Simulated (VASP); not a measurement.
## HfB: single point with PBE

HfB:

```
Hf B
1.0
     0.00000    2.31000    2.31000
     2.31000    0.00000    2.31000
     2.31000    2.31000    0.00000
Hf B
1 1
Direct
  0.50000 0.50000 0.50000
  0.00000 0.00000 0.00000
```

| Property | Result |
| --- | --- |
| Program | VASP 6.6.1 |
| Task | single point |
| Functional | PBE |
| Potentials or basis | VASP PAW PBE potentials, release 64 (Hf_sv_GW, B_GW) |
| Cutoff | 450 eV |
| k mesh | 5 × 5 × 5 |
| Occupations | gaussian, width 0.02 eV |
| Spin | no spin polarisation |

```
Pressure               : 31.2 GPa
Band gap on the k mesh : none (metal or under the smearing width)
```

Levels at points of the mesh, in eV from the Fermi level:
```tsv
k point	band 3	band 4	band 5	band 6	band 7	band 8	band 9	band 10	band 11
(0.00, 0.00, 0.00)	-28.57	-28.57	-9.80	1.95	1.95	1.95	3.79	3.79	3.79
```

Run time: 3.2 s on 1 thread of AMD EPYC 9R45 96-Core Processor (Zen 5), on a shared host, peak memory 0.11 GiB.

Caveat: the k mesh is coarse (spacing up to 0.47 Å⁻¹), so the values aren't converged; the pressure on the cell as given is tens of GPa. The run has no spin-orbit coupling, so splittings on Hf are missing.
